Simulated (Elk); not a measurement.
## ErP: near-edge spectrum at the P L2,3 edge

```
Er P
1.0
     0.00000    2.80103    2.80103
     2.80103    0.00000    2.80103
     2.80103    2.80103    0.00000
Er P
1 1
Direct
  0.00000 0.00000 0.00000
  0.50000 0.50000 0.50000
```

Atom numbers follow the list: Er1, P2.

Conventional cell: a = 5.602 Å, b = 5.602 Å, c = 5.602 Å, α = 90.00°, β = 90.00°, γ = 90.00°. Er (atom 1) has 6 P at 2.80 Å as nearest neighbours. P (atom 2) has 6 Er at 2.80 Å as nearest neighbours.

The cell is the one relaxed in the Materials Project (mp-1144), not relaxed further here; entries there can be hypothetical.

Where the f shell is localised, expect the real compound to differ from this run without U.

Runs of this kind can end on a higher state of the open shell or of the magnetic order, so this needn't be the ground state of the method.

Theory: DFT, PBE, all-electron APW+lo, Dirac cores, scalar-relativistic bands with second-variational spin-orbit coupling in Elk 11.2.3 with local patches.

Sampling and basis: a Γ-centred 9×9×9 k mesh, Fermi–Dirac smearing of 0.272 eV, R·Kmax = 8 on the mean sphere radius, lmax = 10, spin-polarised from start moments Er1 up, magnetisation along z, ending with a spin moment of 2.46 μB in the cell; Elk's stock basis has no local orbital for empty d or f shells, so empty levels can lie too high; no run of a second program bears this one out, and levels, gaps and moments can depend on Elk's basis and start; Elk's second-variational spin–orbit coupling lacks p1/2 local orbitals, so p splittings of heavy atoms come out low, by 10 to 20 %.

The P 2p shell is put among the bands by a local orbital, and Im ε is summed over dipole transitions between independent particles: no core hole and no many-body shifts, Lorentzian width 0.27 eV, then smoothed by a Gaussian of σ = 0.45 eV. The mean is that of the xx, yy and zz components. Energies count from the threshold (the core level to the lowest empty state), 117 eV on the Kohn–Sham scale; measured edges lie higher. Transitions from the deeper spin–orbit partner start 0.9 eV higher, and overlap the range shown. Heights depend on the basis, and the smearing of the occupations adds weight just under the threshold. Peak positions grow less certain, by 1 to 2 eV, past some 12 eV over an onset, and fine ripples come from the finite k mesh.

(1) Where do the distinct peaks (prominence of 5 units or more within the range shown) of the orientation-averaged spectrum lie (height, with the largest as 100)?

(2) Tabulate the spectrum, scaled to 100 at the maximum of the mean.

Results:

(1) 7.3 eV (100), 11.3 eV (66), 15.3 eV (93).

(2) 
```
E − threshold (eV)  mean
              -1.5     5
              -1.0     6
              -0.5     7
              -0.1     8
               0.4     9
               0.9    11
               1.3    13
               1.8    17
               2.3    21
               2.7    28
               3.2    36
               3.7    45
               4.1    57
               4.6    70
               5.1    82
               5.5    87
               6.0    90
               6.5    94
               7.0    99
               7.4   100
               7.9    95
               8.4    84
               8.8    72
               9.3    59
               9.8    53
              10.2    56
              10.7    62
              11.2    66
              11.6    65
              12.1    61
              12.6    56
              13.0    55
              13.5    62
              14.0    74
              14.4    84
              14.9    91
              15.4    93
              15.9    85
              16.3    73
              16.8    63
              17.3    60
              17.7    62
```

The Elk run behind this (2 atoms in its input) took 15 min on one thread (processor not recorded).
